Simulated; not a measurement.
## Competing collinear orders in GdPd (Cmcm)

The geometry is a structure as deposited in COD, held fixed and not relaxed.

The runs share PBE, 8×8×7 k mesh, Fermi–Dirac smearing of 0.05 eV. PAW means the program on its default frozen-core files; LAPW is all-electron LAPW. Site moments are integrated in spheres about the atoms, whose radii differ between the methods.

The first input and its command:

```yaml
crystal:
  lattice:
    - [1.868, -5.275, 0.0]
    - [1.868, 5.275, 0.0]
    - [0.0, 0.0, 4.548]
  atoms:
    - { symbol: Gd, position: [0.86, 0.14, 0.25], spin: 7.0 }
    - { symbol: Gd, position: [0.14, 0.86, 0.75], spin: 7.0 }
    - { symbol: Pd, position: [0.585, 0.415, 0.25] }
    - { symbol: Pd, position: [0.415, 0.585, 0.75] }
magnetization:
  spin_polarized: true
kpoints:
  mp_grid: { grid: [8, 8, 7] }
scf:
  occupations: { method: fermi_dirac, width: 0.05 }
hamiltonian:
  xc: pbe
  pseudopotentials: { kind: paw }
output:
  forces: true
  stress: true
  eigenvalues: true
  populations: true
```

Command: `dft run input.yaml --threads 2 --pin off --max-ram 6144MiB --backend cpu --events-out ev --progress --plain --runs-dir out`

The input for «start Gd1↑ Gd2↓» by LAPW differs from it in these lines, output keys apart:

```diff
-    - { symbol: Gd, position: [0.14, 0.86, 0.75], spin: 7.0 }
+    - { symbol: Gd, position: [0.14, 0.86, 0.75], spin: -7.0 }
-  pseudopotentials: { kind: paw }
+  pseudopotentials: { kind: all_electron, lapw: { basis_error: 0.001 } }
```

Energies count from the run that starts all moments parallel. Patterns list the atoms that start with 0.5 μB or more.

```json
{"start": "Gd1↑, Gd2↑", "ΔF PAW (meV/atom)": "0.0", "ΔF LAPW (meV/atom)": "0.0", "largest moment, PAW (μB)": "6.98", "M, PAW (μB/cell)": "14.42", "order at the end, PAW": "kept", "P, PAW (GPa)": "3.1"}
{"start": "Gd1↑, Gd2↓", "ΔF PAW (meV/atom)": "+0.4", "ΔF LAPW (meV/atom)": "+0.4", "largest moment, PAW (μB)": "6.96", "M, PAW (μB/cell)": "0.00", "order at the end, PAW": "kept", "P, PAW (GPa)": "3.0"}
{"start": "no spin polarisation", "ΔF PAW (meV/atom)": "+3762.8", "ΔF LAPW (meV/atom)": "–", "largest moment, PAW (μB)": "0.00", "M, PAW (μB/cell)": "0.00", "order at the end, PAW": "–", "P, PAW (GPa)": "2.2"}
```

The lowest of these ends as follows. Site moments (μB): Gd1 6.98, Gd2 6.98, Pd3 0.01, Pd4 0.01. Cell moment 14.42 μB. The next state lies within 2 meV per atom or changes place at zero smearing, so the order of the two isn't settled. Orders of other supercells weren't tried and can lie lower.

Without U a semilocal functional puts the f levels too near the Fermi level, which can change moments and the order of magnetic states; site and cell moments are spin moments. Spin–orbit coupling is left out although heavy atoms are present. With open f shells a run can end in a state that isn't the lowest. None of this fixes the real material's magnetic order: only patterns that fit the cell were computed, at zero temperature, with a functional that can overstate moments.

Time and hardware: 5 timed runs behind this (inputs of 4 atoms) took 40 s to 7.4 min of wall time each (median 2.7 min), on 2 threads of Arm Neoverse V1. The hosts were shared, and the program was a development build.
